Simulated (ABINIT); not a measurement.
# SiC (Moissanite 3C) (F-43m) in ABINIT: further runs, part 2 of 2

ABINIT 10.8.3 (patched build). Earlier steps stand in the parts before.

**3. Band structure, RPBE**

Contents of run.abi:

```
# Datasets: ground state, then fixed potential
ndtset 2

# Pseudopotentials
pp_dirpath "./"
pseudos "Si.GGA_PBE-JTH.xml, C.GGA_PBE-JTH.xml"

# Structure
acell 5.8233258895 5.8233258895 5.8233258895
rprim
     0.0000000000     0.7071067812     0.7071067812
     0.7071067812     0.0000000000     0.7071067812
     0.7071067812     0.7071067812     0.0000000000
ntypat 2
znucl 14 6
natom 2
typat 1 2
xred
     0.0000000000     0.0000000000     0.0000000000
     0.7500000000     0.7500000000     0.7500000000

# Plane-wave basis
ecut 20.0
pawecutdg 40.0

# Exchange and correlation
ixc 15

# Bands and occupations
occopt 3
tsmear 0.05 eV

# SCF cycle
nstep 100

# Output
iomode 3
prtwf 0
prteig 0
prtebands 0
enunit 1
prtden1 1

# Dataset 1
kptopt1 1
ngkpt1 10 10 10
nshiftk1 1
shiftk1 0.0 0.0 0.0
nband1 8
tolvrs1 1.0e-9

# Dataset 2: bands along G-X-W-K-G-L-U-W-L-K
iscf2 -2
getden2 1
nband2 12
nbdbuf2 2
tolwfr2 1.0e-12
kptopt2 -9
ndivsm2 8
prteig2 1
prtvol2 -3
kptbounds2
     0.0000000000     0.0000000000     0.0000000000
     0.5000000000     0.0000000000     0.5000000000
     0.5000000000     0.2500000000     0.7500000000
     0.3750000000     0.3750000000     0.7500000000
     0.0000000000     0.0000000000     0.0000000000
     0.5000000000     0.5000000000     0.5000000000
     0.6250000000     0.2500000000     0.6250000000
     0.5000000000     0.2500000000     0.7500000000
     0.5000000000     0.5000000000     0.5000000000
     0.3750000000     0.3750000000     0.7500000000
```

Potentials or basis: JTH PAW PBE v2.0.

Started as:

```bash
abinit run.abi > log 2>&1
```

run.abo:

```text
.Version 10.8.3 of ABINIT
 DATASET    1 : space group F-4 3 m (#216); Bravais cF (face-center cubic)
================================================================================
 Values of the parameters that define the memory need for DATASET  1.
     intxc =       0    ionmov =       0      iscf =      17    lmnmax =       8
     lnmax =       4     mgfft =      24  mpssoang =       2    mqgrid =    3001
     natom =       2  nloc_mem =       2    nspden =       1   nspinor =       1
    nsppol =       1      nsym =      24    n1xccc =       1    ntypat =       2
    occopt =       3   xclevel =       2
       mpw =         610          nfft =       13824          nkpt =          47
 PAW method is used; the additional fine FFT grid is defined by:
   mgfftf=        36    nfftf =     46656
================================================================================
================================================================================

 DATASET    2 : space group F-4 3 m (#216); Bravais cF (face-center cubic)
================================================================================
 Values of the parameters that define the memory need for DATASET  2.
     intxc =       0    ionmov =       0      iscf =      -2    lmnmax =       8
     lnmax =       4     mgfft =      24  mpssoang =       2    mqgrid =    3001
     natom =       2  nloc_mem =       2    nspden =       1   nspinor =       1
[... 1063 lines left out ...]
  -7.41403    7.24614    7.47020    7.47020   14.39155   14.81597   15.70846   15.70846
  20.50729   22.80519   25.20587   25.62260
 kpt#   6, nband= 12, wtk=  1.00000, kpt=  0.1087  0.0000  0.1087 (reduced coord)
  -7.30378    6.95469    7.28807    7.28807   14.23495   14.92885   15.99054   15.99054
[... 386 lines left out ...]
  -3.12639    0.31128    3.04392    5.67039   11.79156   16.77839   18.26050   19.01163
  21.39916   23.56115   28.65596   30.21864
 kpt# 136, nband= 12, wtk=  1.00000, kpt=  0.4018  0.4018  0.6964 (reduced coord)
  -2.96908    0.45827    2.66540    5.54016   11.54903   16.66493   18.72190   19.28034
  21.22654   23.53111   29.29821   30.46588
 kpt# 137, nband= 12, wtk=  1.00000, kpt=  0.3929  0.3929  0.7143 (reduced coord)
  -2.82274    0.56182    2.38828    5.42177   11.33312   16.39764   19.14504   19.66979
  21.07711   23.58767   29.68720   30.91407
 kpt# 138, nband= 12, wtk=  1.00000, kpt=  0.3839  0.3839  0.7321 (reduced coord)
  -2.70273    0.59239    2.25886    5.31720   11.14464   16.05392   19.50578   20.09243
  20.96158   23.74966   29.82889   31.47814
 kpt# 139, nband= 12, wtk=  1.00000, kpt=  0.3750  0.3750  0.7500 (reduced coord)
  -2.62988    0.55700    2.29141    5.22805   10.98392   15.68100   19.78602   20.41699
  20.96060   24.02835   29.84984   31.92444

== END DATASET(S) ==============================================================
================================================================================

 -outvars: echo values of variables after computation  --------
            acell      5.8233258895E+00  5.8233258895E+00  5.8233258895E+00 Bohr
           etotal1    -9.7186783587E+00
            fcart1     2.6156704711E-28 -6.5391761777E-29 -1.3078352355E-28
                      -2.6156704711E-28  6.5391761777E-29  1.3078352355E-28
            rprim      0.0000000000E+00  7.0710678120E-01  7.0710678120E-01
                       7.0710678120E-01  0.0000000000E+00  7.0710678120E-01
                       7.0710678120E-01  7.0710678120E-01  0.0000000000E+00
           strten1    -1.9385368619E-04 -1.9385368619E-04 -1.9385368619E-04
                       0.0000000000E+00  0.0000000000E+00  0.0000000000E+00
           xangst      0.0000000000E+00  0.0000000000E+00  0.0000000000E+00
                       3.2684999978E+00  3.2684999978E+00  3.2684999978E+00
             xred      0.0000000000E+00  0.0000000000E+00  0.0000000000E+00
                       7.5000000000E-01  7.5000000000E-01  7.5000000000E-01
 Calculation completed.
```

Results:

| Item | Value |
| --- | --- |
| Free energy | -264.4587 eV |
| Pressure | 5.7 GPa |
| Band gap on the k mesh | 1.38 eV, indirect (least direct gap 4.58 eV) |
| Band gap along the path | 1.38 eV, indirect (least direct gap 4.58 eV) |
| Valence electrons inside the program's atomic spheres | Si 1.68; C 2.56 |

Levels at the corners of the path, in eV from the valence-band top:
```
point  band 1  band 2  band 3  band 4  band 5  band 6  band 7  band 8  band 9
    Γ  -15.45    0.00    0.00    0.00    6.20    7.31    7.31    7.31   14.74
    X  -10.47   -7.81   -3.21   -3.21    1.38    4.39   14.18   14.18   14.89
    W  -10.24   -7.03   -4.99   -4.70    5.26    9.49    9.51    9.87   14.40
    K  -10.47   -7.28   -5.55   -2.61    3.14    7.84   11.94   12.58   13.12
    Γ  -15.45    0.00    0.00    0.00    6.20    7.31    7.31    7.31   14.74
    L  -11.91   -8.55   -1.07   -1.07    5.46    7.27    7.27   10.11   16.31
    U  -10.47   -7.28   -5.55   -2.61    3.14    7.84   11.94   12.58   13.12
    W  -10.24   -7.03   -4.99   -4.70    5.26    9.49    9.51    9.87   14.40
    L  -11.91   -8.55   -1.07   -1.07    5.46    7.27    7.27   10.11   16.31
    K  -10.47   -7.28   -5.55   -2.61    3.14    7.84   11.94   12.58   13.12
```

Caveat: the PAW data sets were made with another functional, which shifts forces and pressure a little.

**4. Band structure, SCAN**

run.abi, as its differences from that of step 3:

```diff
@@ -5,3 +5,3 @@
 pp_dirpath "./"
-pseudos "Si.GGA_PBE-JTH.xml, C.GGA_PBE-JTH.xml"
+pseudos "Si_ONCV_PBE-1.2.upf, C_ONCV_PBE-1.2.upf"
 
@@ -22,7 +22,7 @@
 # Plane-wave basis
-ecut 20.0
-pawecutdg 40.0
+ecut 49.0
 
 # Exchange and correlation
-ixc 15
+ixc -263267
+usekden 1
 
@@ -40,4 +40,5 @@
 prtebands 0
-enunit 1
+enunit 2
 prtden1 1
+prtkden1 1
 
@@ -54,2 +55,3 @@
 getden2 1
+getkden2 1
 nband2 12
```

Potentials or basis: SG15 NC PBE v1.2.

Started as:

```bash
abinit run.abi > log 2>&1
```

run.abo:

```text
.Version 10.8.3 of ABINIT
 DATASET    1 : space group F-4 3 m (#216); Bravais cF (face-center cubic)
================================================================================
 Values of the parameters that define the memory need for DATASET  1.
     intxc =       0    ionmov =       0      iscf =       7    lmnmax =       4
     lnmax =       4     mgfft =      40  mpssoang =       2    mqgrid =    3001
     natom =       2  nloc_mem =       1    nspden =       1   nspinor =       1
    nsppol =       1      nsym =      24    n1xccc =       0    ntypat =       2
    occopt =       3   xclevel =       2
       mpw =        2301          nfft =       64000          nkpt =          47
================================================================================
================================================================================

 DATASET    2 : space group F-4 3 m (#216); Bravais cF (face-center cubic)
================================================================================
[... 1860 lines left out ...]
 kpt# 139, nband= 12, wtk=  1.00000, kpt=  0.3750  0.3750  0.7500 (reduced coord)
  -1.45836    2.16333    4.06227    7.06196   13.29688   18.15280   22.48326   23.13525
  23.73339   26.70787   33.00141   35.00619

== END DATASET(S) ==============================================================
================================================================================

 -outvars: echo values of variables after computation  --------
            acell      5.8233258895E+00  5.8233258895E+00  5.8233258895E+00 Bohr
           etotal1    -9.6556283513E+00
            fcart1     8.8863987791E-30  6.3250484910E-30 -2.3809482109E-29
                      -8.8863987791E-30 -6.3250484910E-30  2.3809482109E-29
            rprim      0.0000000000E+00  7.0710678120E-01  7.0710678120E-01
                       7.0710678120E-01  0.0000000000E+00  7.0710678120E-01
                       7.0710678120E-01  7.0710678120E-01  0.0000000000E+00
           strten1    -4.1520464021E-05 -4.1520464021E-05 -4.1520464021E-05
                       0.0000000000E+00  0.0000000000E+00  0.0000000000E+00
           xangst      0.0000000000E+00  0.0000000000E+00  0.0000000000E+00
                       3.2684999978E+00  3.2684999978E+00  3.2684999978E+00
             xred      0.0000000000E+00  0.0000000000E+00  0.0000000000E+00
                       7.5000000000E-01  7.5000000000E-01  7.5000000000E-01
 Calculation completed.
```

What came out:

| Item | Value |
| --- | --- |
| Free energy | -262.7430 eV |
| Pressure | 1.2 GPa |
| Band gap on the k mesh | 1.69 eV, indirect (least direct gap 5.04 eV) |
| Band gap along the path | 1.69 eV, indirect (least direct gap 5.04 eV) |
| Valence electrons inside the program's atomic spheres | Si 1.95; C 4.28 |

Levels at the corners of the path, in eV from the valence-band top:
```
point  band 1  band 2  band 3  band 4  band 5  band 6  band 7  band 8
    Γ  -16.32    0.00    0.00    0.00    6.59    7.81    7.81    7.81
    X  -11.23   -8.16   -3.35   -3.35    1.69    4.75   15.08   15.08
    W  -11.02   -7.38   -5.17   -4.82    5.74   10.07   10.13   10.45
    K  -11.25   -7.62   -5.73   -2.73    3.51    8.37   12.70   13.35
    Γ  -16.32    0.00    0.00    0.00    6.59    7.81    7.81    7.81
    L  -12.71   -8.88   -1.11   -1.11    5.80    7.76    7.76   10.93
    U  -11.25   -7.62   -5.73   -2.73    3.51    8.37   12.70   13.35
    W  -11.02   -7.38   -5.17   -4.82    5.74   10.07   10.13   10.45
    L  -12.71   -8.88   -1.11   -1.11    5.80    7.76    7.76   10.93
    K  -11.25   -7.62   -5.73   -2.73    3.51    8.37   12.70   13.35
```

Caveat: the potentials were made for another functional, which shifts forces and pressure.

**5. Band structure, LDA-PZ**

Contents of run.abi:

```
ndtset 2

pp_dirpath "./"
pseudos "Si.upf, C.upf"

acell 3*1.0
rprim
     0.0000000000     4.1177132256     4.1177132256
     4.1177132256     0.0000000000     4.1177132256
     4.1177132256     4.1177132256     0.0000000000
ntypat 2
znucl 14 6
natom 2
typat 1 2
xcart
     0.0000000000     0.0000000000     0.0000000000
     6.1765698383     6.1765698383     6.1765698383

ecut 41.0

ixc 2

occopt 3
tsmear 0.05 eV

nstep 100

iomode 3
prtwf 0
prteig 0
prtebands 0
enunit 2
prtden1 1

kptopt1 1
ngkpt1 10 10 10
nshiftk1 1
shiftk1 0.0 0.0 0.0
nband1 8
tolvrs1 1.0e-10

iscf2 -2
getden2 1
nband2 12
nbdbuf2 2
tolwfr2 1.0e-12
kptopt2 -9
ndivsm2 5
prteig2 1
prtvol2 -3
kptbounds2
     0.0000000000     0.0000000000     0.0000000000
     0.5000000000     0.0000000000     0.5000000000
     0.5000000000     0.2500000000     0.7500000000
     0.3750000000     0.3750000000     0.7500000000
     0.0000000000     0.0000000000     0.0000000000
     0.5000000000     0.5000000000     0.5000000000
     0.6250000000     0.2500000000     0.6250000000
     0.5000000000     0.2500000000     0.7500000000
     0.5000000000     0.5000000000     0.5000000000
     0.3750000000     0.3750000000     0.7500000000
```

Potentials or basis: PseudoDojo NC SR LDA v0.4.1 standard.

Started as:

```bash
abinit run.abi > log 2>&1
```

run.abo:

```text
.Version 10.8.3 of ABINIT
 DATASET    1 : space group F-4 3 m (#216); Bravais cF (face-center cubic)
================================================================================
 Values of the parameters that define the memory need for DATASET  1.
     intxc =       0    ionmov =       0      iscf =       7    lmnmax =       6
     lnmax =       6     mgfft =      36  mpssoang =       3    mqgrid =    3001
     natom =       2  nloc_mem =       1    nspden =       1   nspinor =       1
    nsppol =       1      nsym =      24    n1xccc =    2501    ntypat =       2
    occopt =       3   xclevel =       1
       mpw =        1780          nfft =       46656          nkpt =          47
================================================================================
================================================================================

 DATASET    2 : space group F-4 3 m (#216); Bravais cF (face-center cubic)
================================================================================
 Values of the parameters that define the memory need for DATASET  2.
     intxc =       0    ionmov =       0      iscf =      -2    lmnmax =       6
     lnmax =       6     mgfft =      36  mpssoang =       3    mqgrid =    3001
     natom =       2  nloc_mem =       1    nspden =       1   nspinor =       1
    nsppol =       1      nsym =      24    n1xccc =    2501    ntypat =       2
    occopt =       3   xclevel =       1
       mpw =        1799          nfft =       46656          nkpt =          87
================================================================================
[... 1249 lines left out ...]
  -3.99228   -0.79882    3.33375    5.25846   11.56732   15.40666   16.31623   18.03175
  20.84612   22.77082   26.02686   28.79920
 kpt#  84, nband= 12, wtk=  1.00000, kpt=  0.4167  0.4167  0.6667 (reduced coord)
  -3.74949   -0.54405    2.59460    5.03238   11.12288   15.82626   17.03339   17.98555
  20.49323   22.55823   27.10659   29.01262
 kpt#  85, nband= 12, wtk=  1.00000, kpt=  0.4028  0.4028  0.6944 (reduced coord)
  -3.49400   -0.30036    1.95498    4.82404   10.73482   15.76527   17.74138   18.28881
  20.22422   22.47868   28.13604   29.31693
 kpt#  86, nband= 12, wtk=  1.00000, kpt=  0.3889  0.3889  0.7222 (reduced coord)
  -3.26102   -0.15666    1.55033    4.64360   10.41085   15.32800   18.36152   18.87848
  20.01493   22.59499   28.65630   30.01031
 kpt#  87, nband= 12, wtk=  1.00000, kpt=  0.3750  0.3750  0.7500 (reduced coord)
  -3.11691   -0.18941    1.52833    4.49830   10.15373   14.76185   18.81422   19.40396
  19.96780   22.96399   28.74337   30.78762

== END DATASET(S) ==============================================================
================================================================================

 -outvars: echo values of variables after computation  --------
            acell      1.0000000000E+00  1.0000000000E+00  1.0000000000E+00 Bohr
           etotal1    -1.0317589413E+01
            fcart1    -0.0000000000E+00 -0.0000000000E+00 -0.0000000000E+00
                      -0.0000000000E+00 -0.0000000000E+00 -0.0000000000E+00
            rprim      0.0000000000E+00  4.1177132256E+00  4.1177132256E+00
                       4.1177132256E+00  0.0000000000E+00  4.1177132256E+00
                       4.1177132256E+00  4.1177132256E+00  0.0000000000E+00
           strten1     1.5946998715E-04  1.5946998715E-04  1.5946998715E-04
                       0.0000000000E+00  0.0000000000E+00  0.0000000000E+00
           xangst      0.0000000000E+00  0.0000000000E+00  0.0000000000E+00
                       3.2684999978E+00  3.2684999978E+00  3.2684999978E+00
             xred      0.0000000000E+00  0.0000000000E+00  0.0000000000E+00
                       7.5000000000E-01  7.5000000000E-01  7.5000000000E-01
 Calculation completed.
```

What came out:

* Free energy: -280.7559 eV
* Pressure: -4.7 GPa
* Band gap on the k mesh: 1.32 eV, indirect (least direct gap 4.52 eV)
* Band gap along the path: 1.32 eV, indirect (least direct gap 4.52 eV)
* Valence electrons inside the program's atomic spheres: Si 1.93; C 4.20

Levels at the corners of the path, in eV from the valence-band top:
| point | band 2 | band 3 | band 4 | band 5 | band 6 | band 7 |
| --- | --- | --- | --- | --- | --- | --- |
| Γ | 0.00 | 0.00 | 0.00 | 6.29 | 7.20 | 7.20 |
| X | -7.83 | -3.20 | -3.20 | 1.32 | 4.20 | 13.81 |
| W | -7.04 | -5.02 | -4.72 | 5.15 | 9.33 | 9.37 |
| K | -7.29 | -5.58 | -2.61 | 3.05 | 7.66 | 11.71 |
| Γ | 0.00 | 0.00 | 0.00 | 6.29 | 7.20 | 7.20 |
| L | -8.56 | -1.06 | -1.06 | 5.39 | 7.15 | 7.15 |
| U | -7.29 | -5.58 | -2.61 | 3.05 | 7.66 | 11.71 |
| W | -7.04 | -5.02 | -4.72 | 5.15 | 9.33 | 9.37 |
| L | -8.56 | -1.06 | -1.06 | 5.39 | 7.15 | 7.15 |
| K | -7.29 | -5.58 | -2.61 | 3.05 | 7.66 | 11.71 |

**6. Summary**

| level | potentials or basis | cutoff (eV) | fine-grid cutoff | gap on the mesh (eV) | pressure (GPa) |
| --- | --- | --- | --- | --- | --- |
| SOGGA | JTH PAW PBE v2.0 | 544 | 1088.46 eV | 1.14 | -1.7 |
| RPBE | JTH PAW PBE v2.0 | 544 | 1088.46 eV | 1.38 | 5.7 |
| SCAN | SG15 NC PBE v1.2 | 1333 | - | 1.69 | 1.2 |
| LDA-PZ | PseudoDojo NC SR LDA v0.4.1 standard | 1116 | - | 1.32 | -4.7 |

Alike in all rows: task band structure; no spin polarisation; cell as given; k mesh 10 × 10 × 10; smearing fermi-dirac 0.05 eV.

Caveats: the PAW data sets were made with another functional, which shifts forces and pressure a little (some runs); the potentials were made for another functional, which shifts forces and pressure (some runs).

Total energies depend on the potentials used, so only differences within one code and one set of settings carry meaning.

**7. Comparison with measurements**

Step 2. A measured gap of SiC is 2.4 eV (indirect; quoted in “Insight into the structural, elastic and electronic properties of a new orthorhombic 6O-SiC polytype”, 2020, pmc:7200658); the calculated 1.14 eV misses it by -1.26 eV. So large a miss can be the level of theory's own, or it may mean another phase, state or a wrong row. The value is that of SOGGA, without temperature or zero-point motion.

Step 3. Measured gap of SiC: 2.4 eV (indirect; quoted in “Insight into the structural, elastic and electronic properties of a new orthorhombic 6O-SiC polytype”, 2020, pmc:7200658). This calculation gives 1.38 eV (-1.02 eV). The value is that of RPBE, without temperature or zero-point motion. Semilocal functionals fall short of measured gaps as a rule.

Step 5. Measured gap of SiC: 2.4 eV (indirect; quoted in “Insight into the structural, elastic and electronic properties of a new orthorhombic 6O-SiC polytype”, 2020, pmc:7200658). This calculation gives 1.32 eV (-1.08 eV). The value is that of LDA-PZ, without temperature or zero-point motion. Semilocal functionals fall short of measured gaps as a rule.
